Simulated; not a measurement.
Polymorphs of CoSi

Level of theory: DFT PBE, scalar-relativistic, plane waves, PAW. Settings: cutoff 420 eV, Γ-centred meshes spaced at most about 0.3 Å⁻¹, and about 0.25 Å⁻¹ or finer for metals (2π included), Gaussian smearing. Spin is collinear in cells that carry moments; the others ran without spin or lost their moments.

The zero of energy is the elements' standard structures at the same level; no fitted shifts are applied.

Temperature and zero-point effects are left out. Only the structures computed here compete, so a lower one can exist. The k mesh leaves some 4 meV/atom of noise in the energy of each metallic cell. A magnetic state wasn't ruled out in cells without spin, among them P2_13, P6/mmm, P4/mmm at 10.7 Å³/atom, Fm-3m, F-43m. The magnetic state reached may not be the lowest.

Invented guesses and database cells were relaxed alike, and ends that match in structure, energy and magnetic state were merged. ΔE counts from the first row. Coordination counts Si atoms around Co (those within 1.25 times the shortest such distance or 1.15 times the sum of covalent radii). The ends were matched against large subsets of the Crystallography Open Database and the Materials Project, so a missing match doesn't prove that a structure is unreported.

| # | reached from | type and space group | atoms | Å³/atom | coordination | ΔE (meV/atom) | gap on mesh (eV) | moments | in databases |
| --- | --- | --- | --- | --- | --- | --- | --- | --- | --- |
| 1 | a cell as deposited in COD | FeSi (B20), P2_13 (No. 198) | 8 | 10.9 | Co 7 | 0 | 0.00 | none | COD |
| 2 | a cell proposed by chemical analogy | MnP, Pnma (No. 62) | 8 | 11.7 | Co 6 | 81 | 0.00 | parallel, 0.2 μB | no match |
| 3 | InNi type (P6/mmm) | CoSn, P6/mmm (No. 191) | 6 | 12.6 | Co 6 | 171 | 0.00 | none | no match |
| 4 | a Materials Project cell | caesium chloride, Pm-3m (No. 221) | 2 | 10.8 | Co 8 | 206 | 0.00 | parallel, 0.6 μB | Materials Project |
| 5 | a known structure type | tetragonally distorted caesium chloride, P4/mmm (No. 123) | 2 | 10.7 | Co 8 | 210 | 0.00 | none | loose match only |
| 6 | AuCd (B19) type (Pmma), changed on relaxing | tetragonally distorted caesium chloride, P4/mmm (No. 123) | 2 | 10.7 | Co 8 | 215 | 0.00 | none | loose match only |
| 7 | CuPt (L1_1) type (R-3m) | CuPt (L1_1), R-3m (No. 166) | 2 | 11.1 | Co 6 | 249 | 0.00 | parallel, 0.3 μB | no match |
| 8 | rock salt type (Fm-3m) | rock salt, Fm-3m (No. 225) | 2 | 12.7 | Co 6 | 708 | 0.00 | none | no match |
| 9 | a known structure type | zinc blende, F-43m (No. 216) | 2 | 16.5 | Co 4 | 979 | 0.00 | none | - |

The lowest: Space group P2_13 (No. 198), cubic, a = 4.430 Å. Around Co lie 7 Si at 2.32–2.43 Å and 6 Co at 2.72 Å; Si has 7 Co at 2.32–2.43 Å and 6 Si at 2.74 Å. Its energy over the elements is −0.61 eV/atom. It is a structure that the Crystallography Open Database (COD) lists.

```yaml
crystal:
  lattice:
    - [4.43031, 0.00000, 0.00000]
    - [0.00000, 4.43031, 0.00000]
    - [0.00000, 0.00000, 4.43031]
  atoms:
    - { symbol: Co, position: [0.85497, 0.64503, 0.35497] }
    - { symbol: Co, position: [0.64503, 0.35497, 0.85497] }
    - { symbol: Co, position: [0.35497, 0.85497, 0.64503] }
    - { symbol: Co, position: [0.14503, 0.14503, 0.14503] }
    - { symbol: Si, position: [0.15682, 0.34318, 0.65682] }
    - { symbol: Si, position: [0.34318, 0.65682, 0.15682] }
    - { symbol: Si, position: [0.65682, 0.15682, 0.34318] }
    - { symbol: Si, position: [0.84318, 0.84318, 0.84318] }
```

The second: Space group Pnma (No. 62), orthorhombic, a = 5.325 Å, b = 2.915 Å, c = 6.006 Å. Si is surrounded by 6 Co at 2.28–2.38 Å, 2 Si at 2.58 Å and 2 Si at 2.91 Å; around Co lie 6 Si at 2.28–2.38 Å and 6 Co at 2.73–2.91 Å. Counting Si atoms around Co, the first has Co 7 and the second has Co 6. Cells relaxed within their symmetry can be saddle points.

```cif
data_structure
_symmetry_space_group_name_H-M 'Pnma'
_symmetry_Int_Tables_number 62
_cell_length_a 5.3254
_cell_length_b 2.9148
_cell_length_c 6.0055
_cell_angle_alpha 90.000
_cell_angle_beta 90.000
_cell_angle_gamma 90.000
_cell_volume 93.22
loop_
_atom_site_label
_atom_site_type_symbol
_atom_site_symmetry_multiplicity
_atom_site_Wyckoff_symbol
_atom_site_fract_x
_atom_site_fract_y
_atom_site_fract_z
_atom_site_occupancy
Si1 Si 4 c 0.31171 0.75000 0.05873 1
Co1 Co 4 c 0.99615 0.75000 0.80188 1
```

Some structure types and database cells were kept out of the candidates from the start, so a known form may be missing.
